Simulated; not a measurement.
The system is BaLiF3.

```
Ba F Li
1.0
     3.98858    0.00000    0.00000
     0.00000    3.98858    0.00000
     0.00000    0.00000    3.98858
Ba F Li
1 3 1
Direct
  0.00000 0.00000 0.00000
  0.50000 0.00000 0.50000
  0.50000 0.50000 0.00000
  0.00000 0.50000 0.50000
  0.50000 0.50000 0.50000
```

The cell comes from a database or a generator and needn't be the stable form of this composition.

Base run:

| Item | Value |
| --- | --- |
| Program | unnamed code |
| Functional | r2SCAN |
| Potentials or basis | all-electron LAPW, scalar-relativistic |
| Cutoff | 259 eV |
| Density cutoff | 1037 eV |
| Basis error allowed | 0.002 eV/atom |
| k mesh | 7 × 7 × 7 |
| Occupations | fermi-dirac, width 0.05 eV |
| Spin | no spin polarisation |

Its results: band gap on the k mesh 7.39 eV, direct; pressure -0.4 GPa.

Question: The run is repeated on the same cell with these changes: functional from r2SCAN to LDA. What comes out?

Answer: Band gap on the k mesh 6.56 eV, direct; pressure -5.9 GPa.

r2SCAN gives the wider gap, since meta-GGAs in the generalised Kohn-Sham scheme recover part of the derivative discontinuity.

Caveats: spin-orbit coupling is left out, which moves the levels of the heavy elements.

Not every run made on this cell is shown here.

Wall-clock times with 5 atoms in the input: LDA band structure, 4.8 s; r2SCAN band structure, 6.1 s. They ran on 4 threads of Arm Neoverse V1. Launch command: `dft run input.yaml --threads 4 --pin off --max-ram 12288MiB --backend cpu --events-out ev --progress --plain --runs-dir out`. The times give a sense of scale, and aren't a controlled comparison. The hosts were shared, and the program was a development build.
